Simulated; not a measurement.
Runs of the program on NbB2. The structure is hexagonal, space group P6/mmm (No. 191). The conventional cell has a = 3.086 Å, b = 3.086 Å, c = 3.306 Å, α = 90.00°, β = 90.00°, γ = 120.00°. Nb (site symmetry 6/mmm) is surrounded by 12 B at 2.43 Å. B (site symmetry -6m2) has 3 B at 1.78 Å as nearest neighbours.

| task | level | potentials or basis | U | cell | k mesh | cutoff (eV) | smearing | points for each segment of the path | hubbard projectors | double counting | driver | mesh quality | gap on the mesh (eV) | pressure (GPa) |
| --- | --- | --- | --- | --- | --- | --- | --- | --- | --- | --- | --- | --- | --- | --- |
| band structure | HSE03 | built-in PAW | - | as given | 5 × 5 × 4 | 420 | fermi-dirac 0.05 eV | 4 | - | - | - | coarse | none | - |
| relaxation of cell and atoms | PBEsol+D4 | built-in PAW | - | relaxed | 10 × 10 × 8 | 420 | fermi-dirac 0.05 eV | - | - | - | - | not flagged | - | 0.0 |
| band structure | BLYP | built-in PAW | - | as given | 10 × 10 × 8 | 420 | fermi-dirac 0.05 eV | 14 | - | - | - | not flagged | none | (a) |
| band structure | HSE06 | built-in PAW | - | as given | 5 × 5 × 4 | 420 | fermi-dirac 0.05 eV | 4 | - | - | - | coarse | none | - |
| band structure | HSEsol | built-in PAW | - | as given | 5 × 5 × 4 | 420 | fermi-dirac 0.05 eV | 4 | - | - | - | coarse | none | - |
| band structure | PBEsol+U | built-in PAW | Nb d U = 4 eV | as given | 10 × 10 × 8 | 420 | fermi-dirac 0.05 eV | 14 | ortho-atomic (the default) | fll (the default) | - | not flagged | none | 1.7 |
| atomic charges | PBE0 | PseudoDojo standard | - | as given | 5 × 5 × 4 | 1116 | gaussian 0.02 eV | - | - | - | chain | coarse | none | - |

Alike in all rows: no spin polarisation.

Task: Estimate the missing entries.

Result: (a) 15.1.

Caveats: some runs use coarse meshes; the PAW data sets come from PBE, with cores solved anew for the run's functional, which leaves a small shift of forces and pressure (some runs); the potentials were made for another functional, which shifts forces and pressure (some runs); the plane-wave basis is chosen anew once the cell has moved, so the energies of steps on either side of that aren't comparable (some runs); so large a pressure means that the cell lies far from this level's equilibrium, or that cutoff or potentials fall short (some runs); U without spin polarisation on a metal has little footing (some runs); the U is typed as a test and isn't derived for this compound (some runs).

A k mesh can miss the band edges, and the runs leave out spin-orbit coupling on Nb.

A gap of «none» marks a metal or a gap under the smearing width.

Not every run made on this cell is shown here.

Cost: 7 timed runs behind this (inputs of 3 atoms) needed 0.75 to 75 s of wall time each (median 10 s), on 2 threads of various AMD EPYC and Intel Xeon processors. Of these: BLYP band structure, 0.75 s; PBEsol+U band structure, 1.9 s; PBEsol+D4 cell relaxation, 4.2 s; HSE06 band structure, 39 s; HSEsol band structure, 75 s; HSE03 band structure, 75 s. Launch command of the longest: `dft run input.yaml --threads 2 --pin off --max-ram 5632MiB --backend cpu --events-out ev --progress --plain --runs-dir out`. This isn't a like-for-like benchmark. The hosts were shared, and the program was a development build.
